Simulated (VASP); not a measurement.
Here is a VASP 6.6.1 calculation.

File INCAR:

```
SYSTEM = Si3N4
  PREC = Accurate
  ENCUT = 520
  EDIFF = 1E-6
  ISMEAR = -1
  SIGMA = 0.02
  LREAL = Auto
  LASPH = .TRUE.
  NELM = 100
  ALGO = Fast
  ISIF = 2
  LWAVE = .FALSE.
  LCHARG = .FALSE.
  GGA = PE
  IBRION = 2
  NSW = 80
  EDIFFG = -0.02
```

Contents of KPOINTS:

```
regular mesh
0
G
  4 4 5
  0 0 0
```

Contents of POSCAR:

```
Si3N4
1.0
    7.7660000000      0.0000000000      0.0000000000
   -3.8830000000      6.7255532858      0.0000000000
    0.0000000000      0.0000000000      5.6297000000
Si N
12 16
Direct
    0.0781000000      0.5071000000      0.6764000000
    0.4929000000      0.5710000000      0.6764000000
    0.4290000000      0.9219000000      0.6764000000
    0.5071000000      0.0781000000      0.1764000000
    0.5710000000      0.4929000000      0.1764000000
    0.9219000000      0.4290000000      0.1764000000
    0.2530000000      0.1679000000      0.4600000000
    0.8321000000      0.0851000000      0.4600000000
    0.9149000000      0.7470000000      0.4600000000
    0.1679000000      0.2530000000      0.9600000000
    0.0851000000      0.8321000000      0.9600000000
    0.7470000000      0.9149000000      0.9600000000
    0.0000000000      0.0000000000      0.5000000000
    0.0000000000      0.0000000000      0.0000000000
    0.3333333333      0.6666666667      0.6300000000
    0.6666666667      0.3333333333      0.1300000000
    0.6530000000      0.6115000000      0.4525000000
    0.3885000000      0.0415000000      0.4525000000
    0.9585000000      0.3470000000      0.4525000000
    0.6115000000      0.6530000000      0.9525000000
    0.0415000000      0.3885000000      0.9525000000
    0.3470000000      0.9585000000      0.9525000000
    0.3160000000      0.3191000000      0.7205000000
    0.6809000000      0.9969000000      0.7205000000
    0.0031000000      0.6840000000      0.7205000000
    0.3191000000      0.3160000000      0.2205000000
    0.9969000000      0.6809000000      0.2205000000
    0.6840000000      0.0031000000      0.2205000000
```

Potentials or basis: VASP PAW PBE potentials, release 64 (Si, N).

The run is started by

```bash
$ cat potpaw_PBE.64/Si/POTCAR potpaw_PBE.64/N/POTCAR > POTCAR
$ mpirun -np 1 vasp_std > vasp.out
```

**Question.** What does it give for the band gap on the k mesh?

**Answer.** 4.69 eV, indirect (least direct gap 4.75 eV).

**Question.** Predict the energy gained by relaxing.

**Answer.** 34.8 meV/atom.

Stress tensor (GPa, compression positive):
```
3.65 0.00 0.00
0.00 3.65 0.00
0.00 0.00 3.77
```

Caveat: an odd mesh through Γ misses points on the zone boundary, where band edges often lie.

Time and hardware: the PBE relaxation behind this (28 atoms in its input) needed 61 min on one MPI rank of Intel Xeon Platinum 8259CL (Skylake/Cascade Lake). The host was shared with other jobs.
